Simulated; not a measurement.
## Levels of theory for KCNO (Ima2)

All numbers come from an electronic-structure code. No spin polarisation and no zero-point or thermal motion.

Structure: an 8-atom cell of KCNO (Ima2) from a materials database, at its r2SCAN minimum. Space group Ima2 (No. 46), orthorhombic; conventional cell a = 6.934 Å, b = 6.030 Å, c = 6.095 Å, 15.93 Å³ an atom. K is surrounded by 4 O at 2.90–2.94 Å and 4 N at 2.90–2.91 Å; C is surrounded by 1 N at 1.19 Å and 1 O at 1.22 Å; N is surrounded by 1 C at 1.19 Å and 4 K at 2.90–2.91 Å; O is surrounded by 1 C at 1.22 Å and 4 K at 2.90–2.94 Å.

```
CELL_PARAMETERS angstrom
-3.46712 3.01487 3.04756
3.46712 -3.01487 3.04756
3.46712 3.01487 -3.04756
ATOMIC_POSITIONS crystal
K 0.25331 0.25331 0.00000
K 0.25331 0.75331 0.50000
C 0.74526 0.49802 0.74724
C 0.75078 0.99802 0.25276
N 0.46847 0.35892 0.60955
N 0.74937 0.85892 0.39045
O 0.02937 0.63976 0.88961
O 0.75015 0.13976 0.11039
```

Relaxed lattice by functional, symmetry kept:

| functional | k mesh | a (Å) | b (Å) | c (Å) | volume (Å³/atom) |
| --- | --- | --- | --- | --- | --- |
| PBE | 6×6×6 | 7.184 | 6.134 | 6.220 | 17.13 |
| r2SCAN | 6×6×6 | 6.934 | 6.030 | 6.095 | 15.93 |

Band edges at fixed r2SCAN geometry:

| level | k mesh | gap (eV) | kind | edges | least direct gap (eV) | rough cost |
| --- | --- | --- | --- | --- | --- | --- |
| PBE | 6×6×6 | 4.93 | indirect | X → Γ | 5.04 | 17 core-seconds |
| r2SCAN | 6×6×6 | 5.42 | indirect | X → Γ | 5.52 | 22 core-seconds |
| HSE06 | 4×4×4 | 6.36 | indirect | X → Γ | 6.47 | 2.8 core-minutes |
| PBE0 | 4×4×4 | 7.13 | indirect | X → Γ | 7.24 | 2.9 core-minutes |

PBE: smearing of 0.02 eV; the others have fixed occupations.
Wave cutoffs: 420 eV, 500 eV (r2SCAN).
Costs come from shared machines and give only the order; PBE's includes the band path. The runs had 4 threads of Intel(R) Xeon(R) 6975P-C (Granite Rapids), on a shared host.

HSE06 gives an indirect gap of 6.36 eV, from X to Γ; the least direct gap is 6.47 eV at Γ.

r2SCAN covers 34 % of the step from PBE to HSE06, while HSE06 needs about 8 times r2SCAN's rough cost (on a coarser mesh). All these functionals give a gap of the same kind, indirect.

r2SCAN (ground state on 6×6×6): The electronic dielectric tensor ε∞ is 2.05, 2.41 and 2.42 along x, y and z. Born charges, averaged over directions: K +1.19, C +1.11, N -1.13, O -1.17 e.
